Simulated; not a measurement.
**RuB2 (B2Ru-type): a single-point run**

The task is a single-point run on RuB2 (B2Ru-type). The structure is shown as the input types it.

Computed with an electronic-structure code (DFT r2SCAN, scalar-relativistic, plane waves, PAW, unless a step's input says otherwise).

1 further run of the same task is left out (it didn't finish). Runs told in other sessions of the task aren't counted.

### 1 The system as given

It takes space group Pmmn (No. 59, orthorhombic). Conventional cell: a = 2.868 Å, b = 4.644 Å, c = 4.038 Å, α = 90.00°, β = 90.00°, γ = 90.00°. B (site symmetry m) is surrounded by 3 B at 1.82 to 1.88 Å and 4 Ru at 2.16 to 2.27 Å. Ru (site symmetry mm2) has 8 B at 2.16 to 2.27 Å in its first shell of neighbours.

Structure file:

```cif
data_structure
_symmetry_space_group_name_H-M 'Pmmn:1'
_symmetry_Int_Tables_number 59
_cell_length_a 2.8677
_cell_length_b 4.6439
_cell_length_c 4.0382
_cell_angle_alpha 90.000
_cell_angle_beta 90.000
_cell_angle_gamma 90.000
_cell_volume 53.78
loop_
_atom_site_label
_atom_site_type_symbol
_atom_site_symmetry_multiplicity
_atom_site_Wyckoff_symbol
_atom_site_fract_x
_atom_site_fract_y
_atom_site_fract_z
_atom_site_occupancy
B1 B 4 e 0.00000 0.80437 0.36238 1
Ru1 Ru 2 a 0.00000 0.00000 0.84649 1
```

### 2 Running it

input.yaml reads:

```yaml
crystal:
  lattice:
    - [2.8677124096, 0.0, 0.0]
    - [0.0, 4.6438557951, 0.0]
    - [0.0, 0.0, 4.0382166839]
  atoms:
    - { symbol: B, position: [0.0, 0.8043716385, 0.3623765787] }
    - { symbol: B, position: [0.0, 0.1956283615, 0.3623765787] }
    - { symbol: B, position: [0.5, 0.3043716385, 0.6376234213] }
    - { symbol: B, position: [0.5, 0.6956283615, 0.6376234213] }
    - { symbol: Ru, position: [0.0, 0.0, 0.8464944237] }
    - { symbol: Ru, position: [0.5, 0.5, 0.1535055763] }
basis:
  ecutwfc: 500
  ecutrho_ratio: 4
kpoints:
  mp_grid: { grid: [10, 6, 8] }
hamiltonian:
  xc: r2scan
scf:
  occupations: { method: gaussian, width: 1.0 }
  max_iter: 75
output:
  forces: true
  stress: true
```

Run with:

```
> dft run input.yaml --threads 4 --pin off --max-ram 7168MiB --backend cpu --events-out ev --progress --plain --runs-dir out
```

Q: Will this input give a usable result? If not, why, and what should change?

The program finished normally. That alone doesn't make the input a sound one.

Look at the input: scf.occupations.width is 1.0. Occupations are smeared over electronvolts, wider than many features of the bands.

To check: set scf.occupations.width to 0.05.

Timing: of two timed runs behind this (inputs of 6 atoms), the shorter took 5.3 s of wall time and the longer 32 s, on 4 threads of Arm Neoverse V2. Among them: r2SCAN single point, 32 s. The hosts were shared, and the program was a development build.
